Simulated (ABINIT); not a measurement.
The system is ScPt.

```xyz
2
Lattice="3.2700 0.0000 0.0000 0.0000 3.2700 0.0000 0.0000 0.0000 3.2700" Properties=species:S:1:pos:R:3 pbc="T T T"
Pt    0.0000    0.0000    0.0000
Sc    1.6350    1.6350    1.6350
```

```yaml
Program: ABINIT 10.8.3 (patched build)
Task: single point
Functional: PBE
Potentials_or_basis: JTH PAW PBE v2.0
Cutoff: 435 eV
k_mesh: 8 × 8 × 8
Occupations: fermi-dirac, width 0.05 eV
Spin: no spin polarisation
```

On this cell: pressure 4.1 GPa; largest force zero by symmetry; band gap on the k mesh none (metal or under the smearing width).

The same run follows on a disturbed copy (atoms moved at random, drawn with an rms of 0.05 Å):

```
Pt Sc
1.0
     3.27000    0.00000    0.00000
     0.00000    3.27000    0.00000
     0.00000    0.00000    3.27000
Pt Sc
1 1
Cartesian
  -0.0083 0.0022 0.0241
  1.6011 1.5879 1.6959
```

Q: What changes?

A: The energy (extrapolated to zero smearing) moves by +4.3 meV/atom; pressure 4.3 GPa; largest force 0.259 eV/Å; band gap on the k mesh none (metal or under the smearing width).

Forces in eV/Å, atoms in the order of the input:
```
Pt  -0.100 -0.193  0.142
Sc   0.100  0.193 -0.142
```

Stress tensor (GPa, compression positive):
```
 4.29  0.07 -0.06
 0.07  4.26 -0.10
-0.06 -0.10  4.26
```

Of two timed runs behind this (PBE single point; inputs of 2 atoms), the shorter took 29 s of wall time and the longer 3.4 min, on one thread of Arm Neoverse V1. Launch command: `abinit run.abi > log 2>&1`. The hosts were shared with other jobs, which can slow a run.
